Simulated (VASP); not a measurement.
Runs of VASP 6.6.1 on FeI2. It takes space group P-3m1 (No. 164, trigonal). The conventional cell has a = 4.040 Å, b = 4.040 Å, c = 6.750 Å, α = 90.00°, β = 90.00°, γ = 120.00°. I (site symmetry 3m) has 3 Fe at 2.88 Å as nearest neighbours. Fe (site symmetry -3m) has 6 I at 2.88 Å as nearest neighbours. 

| task | level | potentials or basis | cell | cutoff (eV) | smearing | gap on the mesh (eV) | pressure (GPa) | moment (μB) | relaxed volume (Å³/atom) | largest force (eV/Å) |
| --- | --- | --- | --- | --- | --- | --- | --- | --- | --- | --- |
| relaxation of cell and atoms | PBE+rVV10 | VASP PAW PBE potentials, release 64 (I, Fe) | relaxed | 600 | fermi-dirac 0.05 eV | none | 0.0 | 4.00 | 31.15 | 0.01 |
| relaxation of cell and atoms | PBE+D3(BJ) | VASP PAW PBE potentials, release 64 (I, Fe) | relaxed | 600 | fermi-dirac 0.05 eV | none | 0.0 | 4.00 | 30.28 | - |
| relaxation of cell and atoms | PBE+D3 | VASP PAW PBE potentials, release 64 (I, Fe) | relaxed | 600 | fermi-dirac 0.05 eV | none | 0.0 | 4.00 | 31.13 | - |
| relaxation of cell and atoms | PBE+D4 | VASP PAW PBE potentials, release 64 (I, Fe) | relaxed | 600 | fermi-dirac 0.05 eV | none | 0.0 | 4.00 | 29.82 | - |
| single point | PBE | VASP PAW PBE potentials, release 64 (I, Fe) | as given | 520 | gaussian 0.028 eV | none | (b) | 4.00 | - | (a) |
| band structure | PBE | VASP PAW PBE potentials, release 64 (I, Fe_pv) | as given | 520 | fermi-dirac 0.05 eV | - | - | 4.00 | - | - |

Alike in all rows: spin collinear, ferromagnetic start; k mesh 8 × 8 × 4.

**Question.** Estimate the missing entries.

**Answer.** (a) 0.59; (b) -1.2.

Caveats: semilocal functionals often make such compounds metallic where correlation or magnetic order opens a gap, which also shifts bond lengths; the cell's inner coordinates are idealised or old, which leaves forces on the atoms (some runs); this functional lacks dispersion, which binds the layers, so the pressure and a relaxed spacing across them are unreliable (some runs); spin-orbit coupling is left out, which moves the levels of the heavy elements (some runs).

A k mesh can miss the band edges, and the runs leave out spin-orbit coupling on I.

A gap of «none» marks a metal or a gap under the smearing width.

The runs don't all hold the same shells in valence.

Timing: 6 timed runs behind this (inputs of 3 atoms) needed 2.8 to 32 min of wall time each (median 17 min), on one MPI rank of AMD EPYC 9R45 (Zen 5) or Intel Xeon Platinum 8488C (Sapphire Rapids). Of these: PBE single point, 2.8 min; PBE band structure, 6.5 min; PBE+D3 cell relaxation, 15 min; PBE+D4 cell relaxation, 18 min; PBE+D3(BJ) cell relaxation, 23 min. Launch command: `mpirun -np 1 vasp_std > vasp.out`. The times give a sense of scale, and aren't a controlled comparison. The hosts were shared, so the times are rough.
